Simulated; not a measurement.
# Co2N: a trial structure relaxed, part 3 of 4

Where does Co2N go from the start given, structure reported for this formula (Pnnm, No. 58)?

DFT PBE, scalar-relativistic, plane waves, PAW. Earlier steps stand in the parts before.

## Step 4: Full relaxation

input.yaml reads:

```yaml
crystal:
  lattice:
    - [4.2974875735, 0.0, 0.0]
    - [0.0, 4.5403445245, 0.0]
    - [0.0, 0.0, 2.8209522163]
  atoms:
    - { symbol: Co, position: [0.7276799797, 0.6782202844, 0.0] }
    - { symbol: Co, position: [0.2276799797, 0.8217797156, 0.5] }
    - { symbol: Co, position: [0.2723200203, 0.3217797156, 0.0] }
    - { symbol: Co, position: [0.7723200203, 0.1782202844, 0.5] }
    - { symbol: "N", position: [0.0, 0.0, 0.0] }
    - { symbol: "N", position: [0.5, 0.5, 0.5] }
basis:
  ecutwfc: 420
kpoints:
  mp_grid: { grid: [10, 8, 14] }
hamiltonian:
  xc: pbe
scf:
  occupations: { method: gaussian, width: 0.1 }
output:
  forces: true
  stress: true
  eigenvalues: true
relax:
  adjacent_minimum: "off"
  f_tol: 0.01
  max_steps: 80
  cell: { stress_tol: 0.05 }
```

Run with:

```console
> dft run input.yaml --threads 1 --pin off --max-ram 2560MiB --backend cpu --events-out ev --progress --plain --runs-dir out
```

Log:

```text
Warning: RAYON_NUM_THREADS=1 ignored (pool sized by the plan → 1); use --threads N
Engine: dft, x86_64-unknown-linux-gnu
Pseudopotentials: kind: paw
Pseudopotential: Co, paw, valence charge 17, recommended cutoff 420 eV (normal), Co.paw
Pseudopotential: N, paw, valence charge 5, recommended cutoff 420 eV (normal), N.paw
Functional definition: PBE
  parameter kappa = 0.804
  parameter beta = 0.06672455060314922
  exchange = pbe_x(kappa = kappa, mu = beta*pi^2/3)
  correlation = pbe_c(beta = beta)
Crystal: 6 atoms, lattice volume = 55.043 Å³
Basis set: ecut = 420 eV, 1081 PW (Γ), exchange–correlation on 60×64×40 points (8 copies of the dense FFT grid, shifted against one another)
Bands: 47, of which v1, the nominal top of the filled ones, is band 39 counted from 1 (38 counted from 0)
Symmetry: 8 space group operations
Space group: Pnnm (ITA 58), of the structure as read, at distance tolerance 3.8e-5 Å
k-points: 240 of 1120
Non-local potential: Co, projectors of the file, l = 0: 3, l = 1: 2, l = 2: 3, l = 3: 1
Non-local potential: N, projectors of the file, l = 0: 2, l = 1: 2, l = 2: 1
PAW form: soft (Blöchl's): semilocal exchange-correlation on the pseudo side does not see the compensation charge
PAW one-centre angular grid: Co, 590 points (default); XC on 64 Gauss nodes
PAW one-centre angular grid: N, 110 points (default); XC on 64 Gauss nodes
Initial density: superposition of atomic densities (neutral atoms: chi_scale 0, normalization atom), corrected by the library's trained network
Initial wavefunctions: pseudopotential atomic-orbital guess
Functional: x = pbe(κ = 0.804, μ = 0.2195149727645171), c = pbe(β = 0.06672455060314922)
SCF iter   1: F=—  HF=-21272.111543 eV  |F-HF|=—  |Δ(HF+E_count)|=         —  Δρ=9.20e-3  dr2=2.00e-2  ethr=1.77e-3  ⟨swp⟩=6.5  Hψ=38771  notcnv=0
preconditioner: auto → Kerker (q_TF=auto, 2.892 Å⁻¹)  [metal: Δε(μ)=0.000 eV  Ē_g=7.101 eV  σ=0.100 eV  W_gap=0.00  n_scr=20 (ndim 8)  ℏωp=33.9 eV  f_vac=0.000  D(μ)=6.00/eV (n_scr^D=74)]
SCF iter   2: F=—  HF=-21272.107817 eV  |F-HF|=—  |Δ(HF+E_count)|=   3.73e-3  Δρ=3.72e-3  dr2=3.93e-3  ethr=2.57e-5  ⟨swp⟩=1.3  Hψ=14335  notcnv=0
SCF iter   3: F=—  HF=-21272.107187 eV  |F-HF|=—  |Δ(HF+E_count)|=   6.30e-4  Δρ=8.61e-4  dr2=2.05e-4  ethr=5.04e-6  ⟨swp⟩=2.0  Hψ=12533  notcnv=0
SCF iter   4: F=—  HF=-21272.107221 eV  |F-HF|=—  |Δ(HF+E_count)|=   3.40e-5  Δρ=2.84e-4  dr2=2.12e-5  ethr=2.63e-7  ⟨swp⟩=2.1  Hψ=15686  notcnv=0
SCF iter   5: F=—  HF=-21272.107248 eV  |F-HF|=—  |Δ(HF+E_count)|=   2.68e-5  Δρ=8.00e-5  dr2=1.84e-6  ethr=2.72e-8  ⟨swp⟩=2.0  Hψ=14797  notcnv=0
SCF iter   6: F=—  HF=-21272.107247 eV  |F-HF|=—  |Δ(HF+E_count)|=   1.11e-7  Δρ=2.07e-5  dr2=1.85e-7  ethr=2.35e-9  ⟨swp⟩=2.0  Hψ=15704  notcnv=0
SCF iter   7: F=-21272.107247 eV  HF=-21272.107247 eV  |F-HF|=1.38e-8  |Δ(HF+E_count)|=   1.80e-8  Δρ=7.89e-6  dr2=2.01e-8  ethr=1.28e-10  ⟨swp⟩=8.0  Hψ=44754  notcnv=0
SCF 1 converged in 7 iterations: F = -21272.107247 eV  dr2 = 2.01e-8
relax step   1: F+E_penalty+E_count = -21272.10724743 eV  Δ(F+E_penalty+E_count) = +0.000e0 eV  max|allowed force component| = 1.832e-2 eV/Å  Δτ_max = 0.0000 Å  P = -0.185 GPa  Ω = 55.043 Å³  (7 SCF iters, dr2 threshold 1.00e-7 eV, accepted)
Crystal: 6 atoms, lattice volume = 55.022 Å³
Initial density: handed on by an earlier stage of this run
Initial wavefunctions: those handed on with the density
iter 1 solved again at ethr=2.69e-8 eV; its pass at ethr=3.10e-3 eV (dr2=2.10e-5 eV) is discarded
SCF iter   1: F=—  HF=-21272.107514 eV  |F-HF|=—  |Δ(HF+E_count)|=         —  Δρ=3.95e-4  dr2=2.22e-5  ethr=2.69e-8  ⟨swp⟩=2.9  Hψ=47024  notcnv=0
preconditioner: auto → Kerker (q_TF=auto, 2.892 Å⁻¹)  [metal: Δε(μ)=0.004 eV  Ē_g=7.102 eV  σ=0.100 eV  W_gap=0.02  n_scr=20 (ndim 8)  ℏωp=34.0 eV  f_vac=0.000  D(μ)=6.16/eV (n_scr^D=76)]
SCF iter   2: F=—  HF=-21272.107539 eV  |F-HF|=—  |Δ(HF+E_count)|=   2.49e-5  Δρ=1.97e-4  dr2=7.13e-6  ethr=2.69e-8  ⟨swp⟩=1.0  Hψ=11280  notcnv=0
SCF iter   3: F=—  HF=-21272.107537 eV  |F-HF|=—  |Δ(HF+E_count)|=   2.07e-6  Δρ=3.01e-5  dr2=5.09e-7  ethr=9.14e-9  ⟨swp⟩=2.7  Hψ=19841  notcnv=0
iter 4 did not close the SCF: its close was put off for the readings that it lacked (scf_convergence_deferred on its scf_iter line)
SCF iter   4: F=-21272.107537 eV  HF=-21272.107537 eV  |F-HF|=1.18e-8  |Δ(HF+E_count)|=   1.42e-7  Δρ=1.15e-5  dr2=4.41e-8  ethr=6.52e-10  ⟨swp⟩=2.4  Hψ=15310  notcnv=0
iter 5 did not close the SCF: its close was put off for the readings that it lacked (scf_convergence_deferred on its scf_iter line)
SCF iter   5: F=-21272.107537 eV  HF=-21272.107537 eV  |F-HF|=1.41e-9  |Δ(HF+E_count)|=   5.52e-9  Δρ=3.31e-6  dr2=3.35e-9  ethr=5.66e-11  ⟨swp⟩=2.8  Hψ=20451  notcnv=0
SCF iter   6: F=-21272.107537 eV  HF=-21272.107537 eV  |F-HF|=5.49e-10  |Δ(HF+E_count)|=  2.18e-11  Δρ=1.63e-6  dr2=6.33e-10  ethr=4.29e-12  ⟨swp⟩=1.2  Hψ=32566  notcnv=0
SCF 2 converged in 6 iterations: F = -21272.107537 eV  dr2 = 6.33e-10
relax step   2: F+E_penalty+E_count = -21272.10753685 eV  Δ(F+E_penalty+E_count) = -2.894e-4 eV  max|allowed force component| = 1.521e-2 eV/Å  Δτ_max = 0.0010 Å  P = -0.095 GPa  Ω = 55.022 Å³  energy of the carried Pulay correction = +6.421e-5 eV  (6 SCF iters, dr2 threshold 5.04e-7 eV, accepted)
Crystal: 6 atoms, lattice volume = 54.989 Å³
Basis set: ecut = 420 eV, 1077 PW (Γ), exchange–correlation on 60×64×40 points (8 copies of the dense FFT grid, shifted against one another)
iter 1 solved again at ethr=2.53e-7 eV; its pass at ethr=3.10e-3 eV (dr2=1.97e-4 eV) is discarded
SCF iter   1: F=—  HF=-21272.107908 eV  |F-HF|=—  |Δ(HF+E_count)|=         —  Δρ=1.33e-3  dr2=2.00e-4  ethr=2.53e-7  ⟨swp⟩=2.3  Hψ=44726  notcnv=0
preconditioner: auto → Kerker (q_TF=auto, 2.892 Å⁻¹)  [metal: Δε(μ)=0.005 eV  Ē_g=7.104 eV  σ=0.100 eV  W_gap=0.03  n_scr=20 (ndim 8)  ℏωp=34.0 eV  f_vac=0.000  D(μ)=6.15/eV (n_scr^D=76)]
SCF iter   2: F=—  HF=-21272.107861 eV  |F-HF|=—  |Δ(HF+E_count)|=   4.71e-5  Δρ=6.60e-4  dr2=6.04e-5  ethr=2.53e-7  ⟨swp⟩=1.0  Hψ=11280  notcnv=0
SCF iter   3: F=—  HF=-21272.107877 eV  |F-HF|=—  |Δ(HF+E_count)|=   1.59e-5  Δρ=8.79e-5  dr2=3.89e-6  ethr=7.75e-8  ⟨swp⟩=2.2  Hψ=20696  notcnv=0
SCF iter   4: F=—  HF=-21272.107876 eV  |F-HF|=—  |Δ(HF+E_count)|=   1.10e-6  Δρ=3.38e-5  dr2=4.11e-7  ethr=4.99e-9  ⟨swp⟩=2.8  Hψ=17114  notcnv=0
iter 5 did not close the SCF: its close was put off for the readings that it lacked (scf_convergence_deferred on its scf_iter line)
SCF iter   5: F=-21272.107875 eV  HF=-21272.107875 eV  |F-HF|=3.01e-8  |Δ(HF+E_count)|=   6.88e-8  Δρ=1.24e-5  dr2=4.30e-8  ethr=5.27e-10  ⟨swp⟩=2.6  Hψ=18708  notcnv=0
SCF iter   6: F=-21272.107875 eV  HF=-21272.107875 eV  |F-HF|=4.09e-9  |Δ(HF+E_count)|=   4.24e-9  Δρ=4.61e-6  dr2=5.70e-9  ethr=5.51e-11  ⟨swp⟩=1.8  Hψ=35692  notcnv=0
SCF 3 converged in 6 iterations: F = -21272.107875 eV  dr2 = 5.70e-9
relax step   3: F+E_penalty+E_count = -21272.10787546 eV  Δ(F+E_penalty+E_count) = -3.386e-4 eV  max|allowed force component| = 5.251e-3 eV/Å  Δτ_max = 0.0033 Å  P = +0.019 GPa  Ω = 54.989 Å³  energy of the carried Pulay correction = +1.699e-4 eV  (6 SCF iters, dr2 threshold 1.98e-7 eV, accepted)
Crystal: 6 atoms, lattice volume = 54.976 Å³
iter 1 solved again at ethr=2.99e-8 eV; its pass at ethr=3.10e-3 eV (dr2=2.33e-5 eV) is discarded
SCF iter   1: F=—  HF=-21272.107904 eV  |F-HF|=—  |Δ(HF+E_count)|=         —  Δρ=5.35e-4  dr2=2.25e-5  ethr=2.99e-8  ⟨swp⟩=2.1  Hψ=43687  notcnv=0
preconditioner: auto → Kerker (q_TF=auto, 2.892 Å⁻¹)  [metal: Δε(μ)=0.003 eV  Ē_g=7.105 eV  σ=0.100 eV  W_gap=0.02  n_scr=20 (ndim 8)  ℏωp=34.0 eV  f_vac=0.000  D(μ)=6.14/eV (n_scr^D=76)]
SCF iter   2: F=—  HF=-21272.107943 eV  |F-HF|=—  |Δ(HF+E_count)|=   3.84e-5  Δρ=2.68e-4  dr2=6.45e-6  ethr=2.89e-8  ⟨swp⟩=1.0  Hψ=11280  notcnv=0
SCF iter   3: F=—  HF=-21272.107928 eV  |F-HF|=—  |Δ(HF+E_count)|=   1.53e-5  Δρ=2.47e-5  dr2=2.85e-7  ethr=8.27e-9  ⟨swp⟩=2.2  Hψ=20530  notcnv=0
SCF iter   4: F=—  HF=-21272.107927 eV  |F-HF|=—  |Δ(HF+E_count)|=   7.93e-8  Δρ=1.15e-5  dr2=5.53e-8  ethr=3.65e-10  ⟨swp⟩=2.0  Hψ=14867  notcnv=0
iter 5 did not close the SCF: its close was put off for the readings that it lacked (scf_convergence_deferred on its scf_iter line)
SCF iter   5: F=-21272.107927 eV  HF=-21272.107927 eV  |F-HF|=2.78e-9  |Δ(HF+E_count)|=   1.45e-8  Δρ=3.77e-6  dr2=4.91e-9  ethr=7.08e-11  ⟨swp⟩=2.9  Hψ=19730  notcnv=0
SCF iter   6: F=-21272.107927 eV  HF=-21272.107927 eV  |F-HF|=1.06e-10  |Δ(HF+E_count)|=  5.78e-10  Δρ=1.15e-6  dr2=3.16e-10  ethr=6.30e-12  ⟨swp⟩=2.1  Hψ=39889  notcnv=0
SCF 4 converged in 6 iterations: F = -21272.107927 eV  dr2 = 3.16e-10
relax step   4: F+E_penalty+E_count = -21272.10792746 eV  Δ(F+E_penalty+E_count) = -5.199e-5 eV  max|allowed force component| = 2.475e-3 eV/Å  Δτ_max = 0.0013 Å  P = +0.055 GPa  Ω = 54.976 Å³  energy of the carried Pulay correction = +2.108e-4 eV  (6 SCF iters, dr2 threshold 1.00e-8 eV, accepted)
Crystal: 6 atoms, lattice volume = 54.988 Å³
iter 1 solved again at ethr=5.61e-9 eV; its pass at ethr=3.10e-3 eV (dr2=4.37e-6 eV) is discarded
SCF iter   1: F=—  HF=-21272.107861 eV  |F-HF|=—  |Δ(HF+E_count)|=         —  Δρ=1.67e-4  dr2=4.41e-6  ethr=5.61e-9  ⟨swp⟩=2.0  Hψ=43585  notcnv=0
preconditioner: auto → Kerker (q_TF=auto, 2.892 Å⁻¹)  [metal: Δε(μ)=0.003 eV  Ē_g=7.103 eV  σ=0.100 eV  W_gap=0.02  n_scr=20 (ndim 8)  ℏωp=34.0 eV  f_vac=0.000  D(μ)=6.14/eV (n_scr^D=76)]
SCF iter   2: F=—  HF=-21272.107893 eV  |F-HF|=—  |Δ(HF+E_count)|=   3.18e-5  Δρ=7.74e-5  dr2=1.06e-6  ethr=5.61e-9  ⟨swp⟩=1.0  Hψ=11282  notcnv=0
SCF iter   3: F=—  HF=-21272.107893 eV  |F-HF|=—  |Δ(HF+E_count)|=   2.81e-7  Δρ=1.26e-5  dr2=6.30e-8  ethr=1.36e-9  ⟨swp⟩=2.8  Hψ=17655  notcnv=0
iter 4 did not close the SCF: its close was put off for the readings that it lacked (scf_convergence_deferred on its scf_iter line)
SCF iter   4: F=-21272.107893 eV  HF=-21272.107893 eV  |F-HF|=5.77e-9  |Δ(HF+E_count)|=   1.52e-8  Δρ=5.22e-6  dr2=9.06e-9  ethr=8.08e-11  ⟨swp⟩=2.0  Hψ=16685  notcnv=0
iter 5 did not close the SCF: its close was put off for the readings that it lacked (scf_convergence_deferred on its scf_iter line)
SCF iter   5: F=-21272.107893 eV  HF=-21272.107893 eV  |F-HF|=6.69e-10  |Δ(HF+E_count)|=   1.80e-9  Δρ=1.82e-6  dr2=8.71e-10  ethr=1.16e-11  ⟨swp⟩=2.9  Hψ=20612  notcnv=0
SCF iter   6: F=-21272.107893 eV  HF=-21272.107893 eV  |F-HF|=0.00e0  |Δ(HF+E_count)|=  2.33e-10  Δρ=4.38e-7  dr2=6.90e-11  ethr=1.12e-12  ⟨swp⟩=1.6  Hψ=34089  notcnv=0
SCF 5 converged in 6 iterations: F = -21272.107893 eV  dr2 = 6.90e-11
relax step   5: F+E_penalty+E_count = -21272.10789254 eV  Δ(F+E_penalty+E_count) = +3.491e-5 eV  max|allowed force component| = 5.070e-4 eV/Å  Δτ_max = 0.0004 Å  P = -0.008 GPa  Ω = 54.988 Å³  energy of the carried Pulay correction = +1.721e-4 eV  (6 SCF iters, dr2 threshold 1.20e-8 eV, accepted)
Initial wavefunctions: pseudopotential atomic-orbital guess (no wavefunctions were taken with the density)
iter 1 solved again at ethr=1.12e-7 eV; its pass at ethr=3.10e-3 eV (dr2=8.71e-5 eV) is discarded
SCF iter   1: F=—  HF=-21272.107684 eV  |F-HF|=—  |Δ(HF+E_count)|=         —  Δρ=1.52e-4  dr2=2.96e-7  ethr=1.12e-7  ⟨swp⟩=3.1  Hψ=67031  notcnv=0
SCF iter   2: F=—  HF=-21272.107746 eV  |F-HF|=—  |Δ(HF+E_count)|=   6.15e-5  Δρ=7.76e-5  dr2=7.70e-8  ethr=3.79e-10  ⟨swp⟩=2.0  Hψ=18908  notcnv=0
SCF iter   3: F=—  HF=-21272.107755 eV  |F-HF|=—  |Δ(HF+E_count)|=   9.29e-6  Δρ=1.99e-6  dr2=4.91e-10  ethr=9.87e-11  ⟨swp⟩=1.0  Hψ=11280  notcnv=0
SCF iter   4: F=—  HF=-21272.107755 eV  |F-HF|=—  |Δ(HF+E_count)|=   3.28e-9  Δρ=5.01e-7  dr2=7.58e-11  ethr=1.00e-12  ⟨swp⟩=2.1  Hψ=17707  notcnv=0
iter 5 did not close the SCF: its close was put off for the readings that it lacked (scf_convergence_deferred on its scf_iter line)
SCF iter   5: F=-21272.107755 eV  HF=-21272.107755 eV  |F-HF|=1.46e-11  |Δ(HF+E_count)|=  1.46e-11  Δρ=2.17e-7  dr2=1.18e-11  ethr=1.00e-12  ⟨swp⟩=1.0  Hψ=11280  notcnv=0
iter 6 did not close the SCF: its close was put off for the readings that it lacked (scf_convergence_deferred on its scf_iter line)
SCF iter   6: F=-21272.107755 eV  HF=-21272.107755 eV  |F-HF|=3.64e-12  |Δ(HF+E_count)|=  1.46e-11  Δρ=5.16e-8  dr2=4.36e-13  ethr=1.00e-12  ⟨swp⟩=1.0  Hψ=11280  notcnv=0
iter 7 did not close the SCF: its close was put off for the readings that it lacked (scf_convergence_deferred on its scf_iter line)
SCF iter   7: F=-21272.107755 eV  HF=-21272.107755 eV  |F-HF|=0.00e0  |Δ(HF+E_count)|=    0.00e0  Δρ=1.62e-8  dr2=1.02e-13  ethr=1.00e-12  ⟨swp⟩=1.0  Hψ=11280  notcnv=0
iter 8 did not close the SCF: its close was put off for the readings that it lacked (scf_convergence_deferred on its scf_iter line)
SCF iter   8: F=-21272.107755 eV  HF=-21272.107755 eV  |F-HF|=0.00e0  |Δ(HF+E_count)|=  7.28e-12  Δρ=6.10e-9  dr2=1.65e-14  ethr=1.00e-12  ⟨swp⟩=1.0  Hψ=11280  notcnv=0
SCF iter   9: F=-21272.107755 eV  HF=-21272.107755 eV  |F-HF|=3.64e-12  |Δ(HF+E_count)|=  3.64e-12  Δρ=1.93e-9  dr2=1.52e-15  ethr=1.00e-12  ⟨swp⟩=1.1  Hψ=23552  notcnv=0
SCF 6 converged in 9 iterations: F = -21272.107755 eV  dr2 = 1.52e-15
relax step   6: F+E_penalty+E_count = -21272.10775500 eV  Δ(F+E_penalty+E_count) = +1.375e-4 eV  max|allowed force component| = 5.455e-4 eV/Å  Δτ_max = 0.0000 Å  P = -0.013 GPa  Ω = 54.988 Å³  stress off target by 2.97e-2 GPa  SCF on the basis re-selected at this cell (its energy is not comparable with the rows above)  (9 SCF iters)
basis re-selected at this cell: Δ(F+E_penalty+E_count) = +1.375e-4 eV, ΔP = -0.005 GPa vs the last step (what re-selecting the basis moved, of the pressure what is left beyond the Pulay correction that the steps carried, after the strain that the cell walked since its last selection, with what the two solves' SCF thresholds leave and, on support functions, any second-order correction that the steps lacked; it is no measure of the basis error at this ecutwfc). This SCF's stress stands 2.97e-2 GPa from its target on what of the cell is left free (relax.cell.stress_tol is 5.00e-2 GPa) and its largest allowed force component is 5.45e-4 eV/Å (relax.f_tol is 1.00e-2 eV/Å): within both
SCF converged after 9 iterations
Free energy (F): -21272.107755 eV
Harris-Foulkes:  -21272.107755 eV  (|F-HF|=3.64e-12)
Internal energy: -21272.077072 eV  (E = F + TS)
E sigma→0 (E₀):  -21272.092414 eV
Entropy (-TS):   -0.030683 eV (-5.114 meV/atom)
Fermi energy:    17.878155 eV
--- Per-component energies (eV) ---
  E_band       = -974.940617
  E_kinetic    = 2075.485280
  E_local      = -12316.569653  (includes V_loc(G=0)·N_el)
  E_nonlocal   = 1928.407870
  E_hartree    = 5157.610342
  E_xc         = -753.994728
  E_vxc        = -971.058269  (∫ρ·V_xc dr)
  E_paw        = -6323.282573  (= ΣΔE_a)
  E_vpaw       = -2006.426913  (= ΣTr[D̂ρ^β])
  E_aug_tail   = 0.000383  (compensation charges beyond the density's cutoff)
  E_ewald      = -11039.733993
  E_smearing   = -0.030683  (= −TS)
  E_closure    = 0.000000  (closes the sum)
  Σ components = -21272.107755   (vs F -21272.107755, Δ=0.00e0)
--- Forces (eV/Å), atoms counted from 1 ---
  atom   1  Co    -0.00054549    -0.00013129     0.00000000
  atom   2  Co    -0.00054549     0.00013129     0.00000000
  atom   3  Co     0.00054549     0.00013129    -0.00000000
  atom   4  Co     0.00054549    -0.00013129    -0.00000000
  atom   5  N      0.00000000     0.00000000    -0.00000000
  atom   6  N     -0.00000000     0.00000000     0.00000000
  max |Σ_I F_I| component: 6.31e-30 eV/Å
--- Stress (GPa, compression-positive) ---
       -0.029699       0.000000      -0.000000
        0.000000      -0.006159       0.000000
       -0.000000       0.000000      -0.003664
  P = ⅓ Tr σ = -0.0132 GPa (-0.132 kbar)
--- Band table (eV; the first three rows and the last of 240) ---
  k-point 0: bands = ["-77.2602", "-77.2352", "-77.2330", "-77.2281", "-41.0444", "-40.8974", "-40.8962", "-40.8891", "-40.6536", "-40.6051", "-40.5995", "-40.5764", "-40.2003", "-40.1223", "-40.1209", "-40.0796", "-0.3356", "1.2140", "9.6057", "9.6569", "10.7451", "11.2513", "11.6657", "12.8339", "12.9428", "14.0460", "15.7002", "15.8495", "15.8719", "15.8925", "16.0538", "16.1107", "16.2817", "16.3095", "16.6084", "17.4494", "17.5000", "17.6983", "18.0802", "18.1914", "18.4251", "18.6609", "18.7915", "19.3811", "20.2369", "21.1165", "26.6901"]
  k-point 1: bands = ["-77.2597", "-77.2350", "-77.2328", "-77.2283", "-41.0423", "-40.8990", "-40.8956", "-40.8888", "-40.6551", "-40.6074", "-40.6020", "-40.5799", "-40.1986", "-40.1223", "-40.1209", "-40.0809", "-0.2845", "1.2278", "9.6723", "9.7212", "10.6391", "11.2608", "11.6672", "12.6256", "13.0212", "14.1607", "15.5866", "15.7206", "15.7377", "15.9628", "16.0015", "16.1490", "16.3311", "16.3405", "16.7032", "17.3433", "17.4070", "17.6980", "18.2011", "18.3225", "18.3518", "18.8139", "18.8812", "19.3974", "20.2207", "21.1047", "26.6850"]
  k-point 2: bands = ["-77.2580", "-77.2344", "-77.2324", "-77.2290", "-41.0362", "-40.9037", "-40.8941", "-40.8878", "-40.6591", "-40.6140", "-40.6091", "-40.5897", "-40.1935", "-40.1222", "-40.1209", "-40.0848", "-0.1366", "1.2654", "9.8640", "9.9046", "10.3667", "11.2861", "11.6703", "12.1325", "13.2302", "14.3984", "15.3284", "15.4156", "15.5929", "15.7317", "16.1433", "16.2544", "16.4218", "16.4450", "16.8648", "17.1983", "17.2642", "17.6701", "18.1387", "18.3497", "18.6236", "18.9281", "19.4110", "19.4454", "20.0848", "21.1693", "26.6656"]
  k-point 239: bands = ["-77.2389", "-77.2389", "-77.2320", "-77.2320", "-40.9799", "-40.9799", "-40.8824", "-40.8824", "-40.6600", "-40.6600", "-40.6495", "-40.6495", "-40.1360", "-40.1360", "-40.1147", "-40.1147", "1.2085", "1.2085", "9.6728", "9.6728", "10.7831", "10.7831", "11.3618", "11.3618", "14.6467", "14.6467", "15.0925", "15.0925", "15.4232", "15.4232", "16.0990", "16.0990", "16.9515", "16.9515", "17.0339", "17.0339", "17.3029", "17.3029", "17.7893", "17.7893", "18.8163", "18.8163", "19.1412", "19.1412", "23.2830", "23.2830", "25.2619"]
--- Relaxed structure (5 steps of the walk, 5 accepted, 1 SCFs on fresh bases) ---
  F+E_penalty+E_count = -21272.10775500 eV   max|allowed force component| = 5.455e-4 eV/Å   (the final SCF, on the basis selected at the relaxed cell)
  cell:  # Å, volume = 54.9883 Å³
    - [4.28514633471135, -3.127796618550311e-33, 7.397770366156745e-33]
    - [-3.749884662535349e-33, 4.539057051621772, -1.7717179090409464e-34]
    - [4.8560360265906e-33, -1.1007824483799167e-34, 2.827087016491376]
  atoms:
    - { symbol: Co, position: [0.72819211559559, 0.6770285976190302, -5.574692378944366e-34] }
    - { symbol: Co, position: [0.22819211559558994, 0.8229714023809697, 0.5] }
    - { symbol: Co, position: [0.2718078844044101, 0.3229714023809697, 5.575359100964841e-34] }
    - { symbol: Co, position: [0.7718078844044102, 0.17702859761903025, 0.5] }
    - { symbol: N, position: [-2.1023953995258462e-21, -1.1723937069746451e-35, -3.3336101023762323e-38] }
    - { symbol: N, position: [0.5, 0.5, 0.5] }
```

Wall time 1.8 min (1 thread of Intel Xeon 6975P-C (Granite Rapids), shared host); peak memory 0.73 GiB.

Relaxation path:

```csv
step,energy from step 1 (eV/cell),largest force component (eV/Å),pressure (GPa),volume (Å³)
1,0.0000,0.0183,-0.18,55.04
2,-0.0003,0.0152,-0.10,55.02
3,-0.0006,0.0053,0.02,54.99
4,-0.0007,0.0025,0.06,54.98
5,-0.0006,0.0005,-0.01,54.99
6,-0.0005,0.0005,-0.01,54.99
```

Step 1 is the start. Step 6 repeats the geometry before it on a plane-wave basis chosen anew for that cell, so its energy need not be comparable with the rows above.

|  | before | after | change |
| --- | --- | --- | --- |
| a (Å) | 4.297 | 4.285 | -0.3 % |
| b (Å) | 4.540 | 4.539 | 0.0 % |
| c (Å) | 2.821 | 2.827 | +0.2 % |
| volume (Å³/atom) | 9.17 | 9.16 | -0.1 % |
| shortest distance (Å) | 1.872 | 1.872 | 0.0 % |
| space group (0.01 Å) | Pnnm | Pnnm | same |

The run keeps the 8 symmetry operations of the start, so it could not have lowered the symmetry.

[end of part 3 of 4]
